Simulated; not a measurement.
Space group Pm-3m (No. 221). a = 3.295 Å, b = 3.295 Å, c = 3.295 Å, α = 90.00°, β = 90.00°, γ = 90.00°
```tsv
atom	site	symmetry	x	y	z
Li	1a	m-3m	0.0000	0.0000	0.0000
Hg	1b	m-3m	0.5000	0.5000	0.5000
```

Equation of state of this LiHg structure (not necessarily the ground state), with shape and atoms relaxed at each volume where symmetry leaves them free. It has no gap at any of these volumes. All numbers below come from DFT r2SCAN, scalar-relativistic, plane waves, PAW.

Settings: cutoff 500 eV, Γ-centred mesh 12×12×12 on the computed 2-atom cell, Gaussian smearing of 0.10 eV; no spin polarisation.

| V (Å³/atom) | E − E(largest V) (meV/atom) | P (GPa) |
| --- | --- | --- |
| 16.812 | 1.81 | 2.69 |
| 17.348 | -4.62 | 1.22 |
| 17.885 | -6.57 | 0.00 |
| 18.421 | -4.77 | -1.00 |
| 18.958 | 0.00 | -1.77 |

Fit a third-order Birch–Murnaghan equation to E(V).

V0 = 17.88 Å³/atom, B0 = 37 GPa, B0' = 5.7.

Spin-orbit coupling is left out, which matters for the bands of heavy elements.

Wall time of the runs with 2 atoms in the input, where recorded: r2SCAN single point (4 runs), 5.6 to 7.7 s each; r2SCAN cell relaxation, 26 s. They ran on one thread (processor not recorded). Each time covers all that its run computed. The program was a development build.
